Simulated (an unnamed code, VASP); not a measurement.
# GaSn31O64 in two plane-wave programs

Wanted: the spread between two codes on one cell, functional and k mesh. Of the first pair: The structure shown is the end of the unnamed-code relaxation below.

Main program and level: unnamed code; plane waves, with VASP 6.6.1 beside it; PBEsol.

## (1) The starting structure

The cell holds 96 atoms: 31 Sn, 64 O and 1 Ga. Its edges and angles: a = 11.498 Å, b = 11.498 Å, c = 13.485 Å, α = 54.1°, β = 54.1°, γ = 71.8°. It derives from SnO2 (SnO2 (P4_2/mnm)). Nearest the centre at fractional (0.500, 0.500, 0.347): O86 at 0.04 Å, Sn25 at 2.02 Å, Sn2 at 2.03 Å, Ga96 at 2.07 Å, O84 at 2.60 Å, O82 at 2.88 Å, O80 at 2.88 Å, O43 at 2.88 Å. The cell carries charge −1.

## (2) the unnamed code: relaxation, PBEsol

The unnamed code runs on its PAW soft_1 files.

This run makes the geometry at which the two programs are then compared.

Contents of input.yaml:

```yaml
crystal:
  checkpoint: "../qm1.hrelax.run"
  host: checkpoint
total_charge: -1
basis:
  ecutwfc: 420
  xc_grid: 2
hamiltonian:
  xc: pbesol
  pseudopotentials: { kind: paw, paw: { folder: soft_1 }, xc_functional: pbe }
kpoints:
  mp_grid: { grid: [1, 1, 1] }
scf:
  occupations: { method: fermi_dirac, width: 0.01 }
  max_iter: 80
output:
  forces: true
  charged_corrections:
    epsilon: [4.6, 4.6, 4.91]
    static_epsilon: [13.48, 13.48, 10.42]
    defect_position: [0.5, 0.5, 0.346864]
relax:
  f_tol: 0.02
  max_steps: 60
  escape_saddle: false
checkpoint:
  read: "../qm1.hrelax.run"
  write: "../qm1.semirelax.run"
  compress: false
  write_wavefunctions: true
  write_every: 100000
```

Run with:

```sh
$ dft run input.yaml --threads 32 --pin off --max-ram 84787MiB --backend cuda --events-out ev --progress --plain --runs-dir out --max-vram 78GiB
```

Numbers of over 12 decimals in the logs are rounded to 6 here.

What it wrote:

```text
Warning: checkpoint.read: hamiltonian.xc differs: saved hse06, current pbesol; the SCF iterates under this deck's functional from the saved state
crystal.checkpoint: the structure is that of <dir>, a `relax` run, at its step 5: its result, under hse06 at a charge of -1 e; 96 atoms read, 0 with a starting moment; this deck's functional is pbesol; crystal.structure_sha256 for this input is
Engine: dft, aarch64-unknown-linux-gnu
Pseudopotentials: kind: paw
Pseudopotential: Sn, paw, valence charge 14, recommended cutoff 420 eV (normal), soft_1/Sn.paw
Pseudopotential: O, paw, valence charge 6, recommended cutoff 420 eV (normal), soft_1/O.paw
Pseudopotential: Ga, paw, valence charge 13, recommended cutoff 420 eV (normal), soft_1/Ga.paw
Functional definition: PBEsol
  exchange = pbesol_x
  correlation = pbesol_c
[...]
Crystal: 96 atoms, lattice volume = 1168.209 Å³
Basis set: ecut = 420 eV, 22821 PW (Γ), exchange–correlation on 160×160×192 points (8 copies of the dense FFT grid, shifted against one another)
Bands: 512, of which v1, the nominal top of the filled ones, is band 416 counted from 1 (415 counted from 0)
Symmetry: 1 space group operations
Space group: P1 (ITA 1), of the structure as read, at distance tolerance 1.1e-4 Å
k-points: 1
Non-local potential: Sn, projectors of the file, l = 0: 2, l = 1: 2, l = 2: 2, l = 3: 1
Non-local potential: O, projectors of the file, l = 0: 2, l = 1: 2, l = 2: 1
Non-local potential: Ga, projectors of the file, l = 0: 2, l = 1: 2, l = 2: 3, l = 3: 1
PAW form: soft (Blöchl's): semilocal exchange-correlation on the pseudo side does not see the compensation charge
PAW frozen core: Sn, regenerated for the run's functional, and the local potential with it (the file was generated under x = pbe(κ = 0.804, μ = 0.219515), c = pbe(β = 0.066725))
PAW frozen core: O, regenerated for the run's functional, and the local potential with it (the file was generated under x = pbe(κ = 0.804, μ = 0.219515), c = pbe(β = 0.066725))
PAW frozen core: Ga, regenerated for the run's functional, and the local potential with it (the file was generated under x = pbe(κ = 0.804, μ = 0.219515), c = pbe(β = 0.066725))
PAW one-centre angular grid: Sn, 590 points (default); XC on 64 Gauss nodes
PAW one-centre angular grid: O, 110 points (default); XC on 64 Gauss nodes
PAW one-centre angular grid: Ga, 590 points (default); XC on 64 Gauss nodes
Initial density: read from a saved state, or passed on in memory by an earlier SCF of this step, an earlier step, the calling program or the single point that the run made first
Initial wavefunctions: those read from a saved state, or passed on in memory by an earlier step or the calling program
[...]
Functional: x = pbesol(κ = 0.804, μ = 0.123457), c = pbesol(β = 0.046)
iter 1 solved again at ethr=5.92e-4 eV; its pass at ethr=3.10e-3 eV (dr2=4.92e0 eV) is discarded
SCF iter   1: F=—  HF=-224074.842185 eV  |Δ(HF+E_count)|=         —  Δρ=2.16e-2  dr2=5.11e0  Hψ=2075
preconditioner: auto → Resta (q_TF=auto, 2.578 Å⁻¹)  ε∞=3.6  [insulator: Δε(μ)=0.630 eV  Ē_g=19.285 eV  σ=0.010 eV  W_gap=1.00  n_scr=352 (ndim 8)  ℏωp=31.3 eV  f_vac=0.036  D(μ)=0.00/eV (n_scr^D=0)  ε∞_Penn≈3.6]
SCF iter   2: F=—  HF=-224073.469459 eV  |Δ(HF+E_count)|=    1.37e0  Δρ=8.47e-3  dr2=3.45e-1  Hψ=816
[...]
SCF iter  10: F=-224073.370904 eV  HF=-224073.370904 eV  |Δ(HF+E_count)|=   7.63e-9  Δρ=2.22e-6  dr2=4.92e-8  Hψ=1387
the close of an SCF that set out from a saved state, or from moments laid or turned on an earlier close, made the solve for its band table that it was to leave out: from there its bands could lack a level that would hold charge
SCF 1 converged in 10 iterations: F = -224073.370904 eV  dr2 = 4.92e-8
  greatest PAW one-centre occupation: 0.998 electrons in one spin orbital (limit 2), on the Ga atom at site 86 (counted from 0), in its partial waves of l = 2
relax step   1: F+E_penalty+E_count = -224073.37090392 eV  Δ(F+E_penalty+E_count) = +0.000e0 eV  max|allowed force component| = 1.607e-1 eV/Å  Δτ_max = 0.0000 Å  (10 SCF iters, accepted)
[...]
relax step   2: F+E_penalty+E_count = -224073.37767861 eV  Δ(F+E_penalty+E_count) = -6.775e-3 eV  max|allowed force component| = 6.495e-2 eV/Å  Δτ_max = 0.0077 Å  (5 SCF iters, dr2 threshold 1.61e-6 eV, accepted)
[...]
relax step   3: F+E_penalty+E_count = -224073.37866628 eV  Δ(F+E_penalty+E_count) = -9.877e-4 eV  max|allowed force component| = 1.736e-2 eV/Å  Δτ_max = 0.0050 Å  (6 SCF iters, accepted)
[...]
NSCF: frozen V_eff on 1 k-points
the band table was solved once a step of the walk had ended and its energy, with any forces and stress, was formed, with the checks that follow a solve (2496 applications of the Hamiltonian). They found nothing against the state; the energy, forces and stress were not computed again (output.eigenvalues in the input reference)
SCF converged after 6 iterations
Free energy (F): -224073.378666 eV
Harris-Foulkes:  -224073.378666 eV  (|F-HF|=9.31e-9)
Internal energy: -224073.378666 eV  (E = F + TS)
E sigma→0 (E₀):  -224073.378666 eV
Fermi energy:    9.528986 eV
--- Per-component energies (eV) ---
  E_band       = -2155.330669
  E_kinetic    = 16190.959254
  E_local      = -51716.300514  (includes V_loc(G=0)·N_el)
  E_nonlocal   = 7865.948541
  E_hartree    = 23631.473531
  E_xc         = -8424.464820
  E_vxc        = -8331.238027  (∫ρ·V_xc dr)
  E_paw        = -145334.326885  (= ΣΔE_a)
  E_vpaw       = -13427.712355  (= ΣTr[D̂ρ^β])
  E_aug_tail   = 0.061840  (compensation charges beyond the density's cutoff)
  E_ewald      = -66298.681046
  E_core_change = 11.951431  (= ΣΔE_core)
  E_smearing   = -0.000000  (= −TS)
  E_closure    = -0.000000  (closes the sum)
  E_deformation_potential = -17.402317  (in the stress; not in F)
  Σ components = -224073.378666   (vs F -224073.378666, Δ=0.00e0)
--- Forces (eV/Å), atoms counted from 1 ---
  atom   1  Sn     0.00295099     0.00238708    -0.00019654
  atom   2  Sn     0.00398497     0.00373012     0.01352116
  atom   3  Sn     0.00060351     0.00010830    -0.00012183
  atom   4  Sn     0.00017304     0.00002786    -0.01735711
  atom   5  O      0.00359012    -0.00358601    -0.00028348
  atom   6  O     -0.00381907     0.00368604    -0.00135443
  [... 90 more lines of this table ...]
  max |Σ_I F_I| component: 1.48e-5 eV/Å
--- Charged-cell corrections in eV (Makov–Payne, q = -1.000 e, ε = [13.480, 13.480, 10.420]) ---
  F (periodic)     = -224073.378666  (uncorrected; the corrections below are reported, never added to it)
  E_corr1          = +0.159600  (monopole, q²α_M/2ε̄L, of the cell on which ε is isotropic)
  F Makov-Payne    = -224073.219066  (F + E_corr1; no measured alignment; for a localised charge, not one spread in a band: unchecked)
  no potential alignment in this run, which stands beside a crystal: run the host's input off dft write-host-input, and read the two finished runs by dft place-levels (neither reads a slab, a wire or a sheet, whose cell leaves a vacuum)
--- Band table (eV) ---
  k-point 0: bands = ["-12.0304", "-12.0036", "-11.9783", "-11.9294", "-11.8974", "-11.8426", "-11.8096", "-11.7980", "-11.7853", "-11.7802", "-11.7801", "-11.7676", "-11.7674", "-11.7522", "-11.7493"
--- Relaxed structure (3 steps of the walk, 3 accepted, 0 SCFs on fresh bases) ---
  F+E_penalty+E_count = -224073.37866628 eV   max|allowed force component| = 1.736e-2 eV/Å
  atoms:
    - { symbol: Sn, position: [0.125150, 0.125504, 0.125045] }
    - { symbol: Sn, position: [0.376247, 0.376599, 0.376729] }
    - { symbol: Sn, position: [-0.000399988, -5.4316193861899325e-5, 0.000385749] }
    - { symbol: Sn, position: [0.249496, 0.249842, 0.250490] }
    - { symbol: O, position: [0.027518, 0.222550, 0.375127] }
    - { symbol: O, position: [0.277625, 0.472090, 0.125313] }
  [... 90 more lines of this table ...]
```

Wall time 4.3 s (1 × NVIDIA GB200 (shared by up to 2 runs) with 32 threads of Arm Neoverse V2, shared host); peak memory 1.5 GiB.

## (3) VASP: single point, PBEsol, pair 1

The same cell, functional, mesh and smearing now go to VASP, with its own data sets.

Lines of VASP's logs that name or quote its potential files are left out.

Contents of INCAR:

```
SYSTEM = GaSn31O64
PREC = Accurate
ENCUT = 520
EDIFF = 1E-06
NELM = 120
ISMEAR = -1
SIGMA = 0.01
LREAL = Auto
ALGO = Normal
GGA = PS
NELECT = 832
NBANDS = 488
LORBIT = 11
LWAVE = .FALSE.
LCHARG = .FALSE.
ISIF = 2
LASPH = .TRUE.
GGA_COMPAT = .FALSE.
EFERMI = MIDGAP
NCORE = 2
```

Contents of POSCAR:

```
GaSn31O64
1.0
    0.0000000000      9.5356236400      6.4238053200
    9.5356236400      0.0000000000      6.4238053200
    9.5356236400      9.5356236400      0.0000000000
Sn O Ga
31 64 1
Direct
    0.1251550000      0.1255050000      0.1250350000
    0.3762500000      0.3766000000      0.3767350000
[... 2 atom lines left out ...]
    0.1251500000      0.1255050000      0.6246250000
[... 2 atom lines left out ...]
    0.2542850000      0.2546300000      0.7457000000
[... 1 atom line left out ...]
    0.3768750000      0.8712850000      0.3760800000
    0.9996000000      0.4999500000      0.0003900000
    0.2493750000      0.7501750000      0.2505350000
    0.1282650000      0.6226750000      0.6246900000
[... 1 atom line left out ...]
    0.9996050000      0.4999500000      0.5003850000
[... 2 atom lines left out ...]
    0.8709400000      0.3772200000      0.3760800000
    0.4996000000      0.9999450000      0.0003900000
    0.7498250000      0.2497250000      0.2505350000
    0.6223300000      0.1286100000      0.6246900000
[... 1 atom line left out ...]
    0.4996000000      0.9999500000      0.5003900000
[... 1 atom line left out ...]
    0.6229500000      0.6233000000      0.1300350000
[... 1 atom line left out ...]
    0.4996000000      0.4999500000      0.0003900000
    0.7449200000      0.7452650000      0.2550650000
[... 1 atom line left out ...]
    0.8740450000      0.8744000000      0.8757300000
[... 6 atom lines left out ...]
    0.2509300000      0.2512700000      0.4030200000
[... 3 atom lines left out ...]
    0.2838700000      0.4745300000      0.6209650000
[... 1 atom line left out ...]
    0.4741750000      0.2842150000      0.6209600000
[... 3 atom lines left out ...]
    0.2494950000      0.2498550000      0.5972050000
[... 2 atom lines left out ...]
    0.2208450000      0.5288250000      0.3751200000
    0.4707250000      0.7787050000      0.1252400000
    0.9991450000      0.5000700000      0.1538100000
    0.2469850000      0.7525650000      0.4032150000
[... 1 atom line left out ...]
    0.2489850000      0.7505650000      0.0970350000
[... 4 atom lines left out ...]
    0.0000650000      0.4998200000      0.6534850000
[... 2 atom lines left out ...]
    0.2469700000      0.7525800000      0.5975600000
    0.5284650000      0.2211950000      0.3751350000
    0.7783550000      0.4710850000      0.1252450000
[... 2 atom lines left out ...]
    0.4997300000      0.9994850000      0.1538200000
    0.7522200000      0.2473300000      0.4032100000
[... 1 atom line left out ...]
    0.7502100000      0.2493400000      0.0970400000
[... 4 atom lines left out ...]
    0.4994800000      0.0004050000      0.6534750000
[... 2 atom lines left out ...]
    0.7522100000      0.2473400000      0.5975600000
    0.5250200000      0.7156800000      0.3798150000
[... 1 atom line left out ...]
    0.7153350000      0.5253750000      0.3798000000
[... 1 atom line left out ...]
    0.4996050000      0.4999450000      0.1539450000
[... 1 atom line left out ...]
    0.4995950000      0.4999550000      0.3499150000
    0.7496950000      0.7500550000      0.0970050000
    0.5274550000      0.7219250000      0.8754750000
[... 1 atom line left out ...]
    0.7215750000      0.5278050000      0.8754650000
[... 1 atom line left out ...]
    0.4996100000      0.4999400000      0.6508500000
    0.7482800000      0.7486200000      0.9056700000
[... 2 atom lines left out ...]
    0.4996000000      0.4999500000      0.5003800000
```

Contents of KPOINTS:

```
Automatic mesh
0
Gamma
1 1 1
0 0 0
```

The projector-augmented-wave data sets are Sn_d, O and Ga_d (PBE family, release 64).

Run with:

```sh
$ mpirun -np 8 vasp_gam
```

What it wrote:

```text
[banner, memory and clock lines left out]
running    8 mpi-ranks, on    1 nodes
[...]
|                                                                             |
|               ----> ADVICE to this user running VASP <----                  |
|                                                                             |
|     You enforced a specific xc type in the INCAR file but a different       |
|     [... a line on the potential file left out ...]
|     I HOPE YOU KNOW WHAT YOU ARE DOING!                                     |
|                                                                             |

 LDA part: xc-table for (Slater+PW92), standard interpolation
 POSCAR, INCAR and KPOINTS ok, starting setup
[...]
entering main loop
       N       E                     dE             d eps       ncg     rms          rms(c)
DAV:   1     0.247208217304E+05    0.24721E+05   -0.31068E+05  1000   0.312E+03
DAV:   2     0.608695466661E+04   -0.18634E+05   -0.17852E+05   976   0.958E+02
DAV:   3     0.250440181108E+03   -0.58365E+04   -0.54351E+04  1120   0.388E+02
DAV:   4    -0.651421693460E+03   -0.90186E+03   -0.87571E+03  1112   0.164E+02
DAV:   5    -0.713214691953E+03   -0.61793E+02   -0.61121E+02  1304   0.431E+01BRMIX: very serious problems
 the old and the new charge density differ
 old charge density:   831.00000 new  832.00000
    0.589E+01
DAV:   6    -0.624165506384E+03    0.89049E+02   -0.35830E+02  1496   0.688E+01    0.224E+01
DAV:   7    -0.626392588223E+03   -0.22271E+01   -0.41928E+01  1152   0.966E+00    0.132E+01
DAV:   8    -0.625826408204E+03    0.56618E+00   -0.60185E+00  1296   0.643E+00    0.336E+00
DAV:   9    -0.625515587505E+03    0.31082E+00   -0.18102E+00  1376   0.499E+00    0.629E-01
[...]
DAV:  14    -0.625527609695E+03   -0.37561E-06   -0.72689E-05  1192   0.277E-02    0.113E-02
DAV:  15    -0.625527606436E+03    0.32587E-05   -0.20065E-05  1384   0.183E-02    0.533E-03
DAV:  16    -0.625527607053E+03   -0.61707E-06   -0.90131E-06   872   0.871E-03
   1 F= -.62552761E+03 E0= -.62552761E+03  d E =-.306157E-18
```

From OUTCAR (step 3):

```text
  FREE ENERGIE OF THE ION-ELECTRON SYSTEM (eV)
  ---------------------------------------------------
  free  energy   TOTEN  =      -625.5276070532 eV

  energy  without entropy=     -625.5276070532  energy(sigma->0) =     -625.52760705
```

The run ends at a pressure of 1.23 GPa, with forces up to 0.042 eV/Å.

## (4) Comparison

Known differences besides the potentials themselves: the cutoff is 420 eV in the unnamed code and 520 eV in VASP (PREC = Accurate, projectors in real space); the unnamed code makes its cores anew for this functional, VASP keeps those of its PBE data sets. Total energies have different zeros and are not compared.

Both answers:

```
              quantity  unnamed  VASP  difference
gap on the k mesh (eV)   0.857  0.849      +0.007
```

A gap on the mesh is an upper bound, since the band edges may lie between its points. The cell carries a charge of -1 e against a uniform background, so its pressure also hangs on how the neutralising background is counted, and in a defect's cell a gap may be the spacing between its levels.

## (5) the unnamed code: single point, PBEsol, pair 2

With cell and atoms fixed, the geometry can't cause a difference; cores, projectors, grids and the points listed under the comparison can.

The cell is taken from a series of runs on this material, whose earlier steps may have relaxed, scaled, displaced or heated it; both programs get it as it stands.

input.yaml, the sections that differ from step 2:

```yaml
crystal:
  checkpoint: "../qm1.semirelax.run"
  host: checkpoint
output:
  forces: true
  charged_corrections:
    epsilon: [4.6, 4.6, 4.91]
    static_epsilon: [13.48, 13.48, 10.42]
    defect_position: [0.5, 0.5, 0.346864]
  eigenvalues: true
  eigenstates: { localisation: true }
checkpoint:
  read: "../qm1.semirelax.run"
  write: "../qm1.semi.run"
  compress: false
  write_wavefunctions: false
  write_every: 100000
# total_charge, basis, hamiltonian, kpoints, scf: as in step 2
# relax: removed
```

Run with:

```sh
$ dft run input.yaml --threads 32 --pin off --max-ram 84787MiB --backend cuda --events-out ev --progress --plain --runs-dir out --max-vram 78GiB
```

What it wrote:

```text
Warning: at least one further symmetry operation maps every atom of the structure, as the run holds it, onto an atom to within 2.17e-5 (fractional), and is not used: no operation is sought that the atoms, as the run holds them, miss by more than 2.00e-5, twice crystal.symmetry.tolerance (1.0e-5). The run uses 1 unitary operations. The run imposes no operation that its atoms and lattice do not hold. Figures that only
[...]
atom   3  Sn     0.00060167     0.00010897    -0.00012098
  atom   4  Sn     0.00017280     0.00002896    -0.01737844
  atom   5  O      0.00358740    -0.00358394    -0.00027787
  atom   6  O     -0.00381943     0.00368766    -0.00135653
  [... 90 more lines of this table ...]
  max |Σ_I F_I| component: 6.03e-6 eV/Å
[...]
F Makov-Payne    = n/a  (the rows are of the electrons' constant alone; dft place-levels tells what screens the charge)
[...]
--- Band table (eV) ---
[...]
[key lines of the parts left out:]
SCF converged after 2 iterations
Free energy (F): -224073.378666 eV
Fermi energy:    9.528984 eV
```

Elapsed: 2.4 s, on 1 × NVIDIA GB200 (shared by up to 2 runs) with 32 threads of Arm Neoverse V2, shared host; peak memory 1.4 GiB.

## (6) VASP: single point, PBEsol, pair 2

The same cell, functional, mesh and smearing now go to VASP, with its own data sets.

INCAR is that of step 3.

Changes to POSCAR since step 3:

```diff
@@ -2,5 +2,5 @@
 1.0
-    0.0000000000      9.5356236400      6.4238053200
-    9.5356236400      0.0000000000      6.4238053200
-    9.5356236400      9.5356236400      0.0000000000
+    0.0000000000      9.5356236445      6.4238053132
+    9.5356236445      0.0000000000      6.4238053132
+    9.5356236445      9.5356236445      0.0000000000
 Sn O Ga
```

KPOINTS is that of step 3.

Run with:

```sh
$ mpirun -np 8 vasp_gam
```

What it wrote:

```text
[banner, memory and clock lines left out]
running    8 mpi-ranks, on    1 nodes
[...]
[... a notice as in an earlier step ...]

 LDA part: xc-table for (Slater+PW92), standard interpolation
 POSCAR, INCAR and KPOINTS ok, starting setup
[...]
entering main loop
       N       E                     dE             d eps       ncg     rms          rms(c)
DAV:   1     0.247208219973E+05    0.24721E+05   -0.31068E+05  1000   0.312E+03
DAV:   2     0.608695475682E+04   -0.18634E+05   -0.17852E+05   976   0.958E+02
DAV:   3     0.250437324338E+03   -0.58365E+04   -0.54351E+04  1120   0.388E+02
DAV:   4    -0.651422044857E+03   -0.90186E+03   -0.87571E+03  1112   0.164E+02
DAV:   5    -0.713214710375E+03   -0.61793E+02   -0.61121E+02  1304   0.431E+01BRMIX: very serious problems
 the old and the new charge density differ
 old charge density:   831.00000 new  832.00000
    0.589E+01
DAV:   6    -0.624165514962E+03    0.89049E+02   -0.35830E+02  1496   0.688E+01    0.224E+01
DAV:   7    -0.626392588093E+03   -0.22271E+01   -0.41928E+01  1152   0.966E+00    0.132E+01
DAV:   8    -0.625826403750E+03    0.56618E+00   -0.60184E+00  1296   0.643E+00    0.336E+00
DAV:   9    -0.625515587054E+03    0.31082E+00   -0.18101E+00  1376   0.499E+00    0.629E-01
[...]
DAV:  14    -0.625527609697E+03   -0.37636E-06   -0.72692E-05  1192   0.277E-02    0.113E-02
DAV:  15    -0.625527606439E+03    0.32585E-05   -0.20065E-05  1384   0.183E-02    0.533E-03
DAV:  16    -0.625527607057E+03   -0.61801E-06   -0.90146E-06   872   0.871E-03
   1 F= -.62552761E+03 E0= -.62552761E+03  d E =-.306157E-18
```

Parts of OUTCAR (step 6):

```text
  FREE ENERGIE OF THE ION-ELECTRON SYSTEM (eV)
  ---------------------------------------------------
  free  energy   TOTEN  =      -625.5276070570 eV

  energy  without entropy=     -625.5276070570  energy(sigma->0) =     -625.52760706
```

The run ends at a pressure of 1.23 GPa, with forces up to 0.042 eV/Å.

## (7) Side by side

Both answers:

```csv
quantity,unnamed code,VASP,difference
gap on the k mesh (eV),0.857,0.849,+0.007
```

The largest component of a force difference here is 39 meV/Å. A gap on the mesh is an upper bound, since the band edges may lie between its points. The cell carries a charge of -1 e against a uniform background, so its pressure also hangs on how the neutralising background is counted, and in a defect's cell a gap may be the spacing between its levels.

(Continued in part 2 of 2.)

[Lines on the potential files, build, host, timing and source positions are cut from VASP's logs without a mark.]

[Logs are printed without paths, hosts, clocks, repeated set-up lines and the standing remarks that a program may print on its own settings, such as how far it seeks lower states.]

[Hosts, paths, dates, database ids (printed as entryN), source tags and the programs' standing remarks are cut or masked in the printed files.]

[VASP runs that did not converge can be left out without a line of their own.]
